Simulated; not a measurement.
# Two inputs for BaH₄Br₂O₂

Cell: a computed structure from the Materials Project (it need not be an observed phase), atoms as given.

Space group C2/c (No. 15); a = 10.5792, b = 7.2684, c = 8.4920 Å, β = 113.62°.

| site | Wyckoff | site symmetry | x | y | z |
| --- | --- | --- | --- | --- | --- |
| Ba | 4e | 2 | 0.5000 | 0.6009 | 0.2500 |
| H3 | 8f | 1 | 0.4101 | 0.1841 | 0.0453 |
| H7 | 8f | 1 | 0.5714 | 0.1860 | 0.1280 |
| Br | 8f | 1 | 0.2840 | 0.9729 | 0.1511 |
| O | 8f | 1 | 0.4907 | 0.2608 | 0.0573 |

One atom of each set is listed; the run and its k-mesh use a cell of 18 atoms with edges of 6.42, 6.42, 8.49 Å.

Reference run. Method: Kohn–Sham DFT, PBE, plane waves and PAW, scalar-relativistic, 420 eV cutoff, Γ-centred 4×4×3 k-points, Fermi–Dirac smearing 0.02 eV.

(1) The input is changed as follows: `hamiltonian.xc`: pbe → pbesol. What happens to V_zz (10²¹ V/m²) and η?

Results:

(1) 

```json
{"site": "Ba", "V_zz reference": "8.12", "η reference": "0.65", "V_zz changed": "8.06", "η changed": "0.65"}
{"site": "H3", "V_zz reference": "3.49", "η reference": "0.11", "V_zz changed": "3.54", "η changed": "0.11"}
{"site": "H7", "V_zz reference": "3.55", "η reference": "0.11", "V_zz changed": "3.61", "η changed": "0.10"}
{"site": "Br", "V_zz reference": "-1.24", "η reference": "0.23", "V_zz changed": "-1.29", "η changed": "0.18"}
{"site": "O", "V_zz reference": "-13.49", "η reference": "0.82", "V_zz changed": "-12.94", "η changed": "0.82"}
```

The largest change of V_zz is on O, from -13.49 to -12.94. In per cent, |V_zz| changes by -1 on Ba, +1 on H, +4 on Br, -4 on O (all sites that start above 0.5). At these positions the changed run has forces up to 0.3 eV/Å, so its atoms aren't at their own equilibrium. SCF iterations: 7 and 7.

On the reference run: Without spin–orbit coupling (the program notes it for Ba) the gradients can shift by some per cent, and by up to a factor of two, as the program warns. The lattice is static: at room temperature water may turn and average the couplings of its hydrogen.

Of two timed runs behind this (inputs of 18 atoms), the shorter took 29 s of wall time and the longer 30 s, on one thread of Arm Neoverse V1. Launch command: `dft run input.yaml --threads 1 --pin off --max-ram 2560MiB --backend cpu --events-out ev --progress --plain --runs-dir out`. The hosts were shared, and the program was a development build.
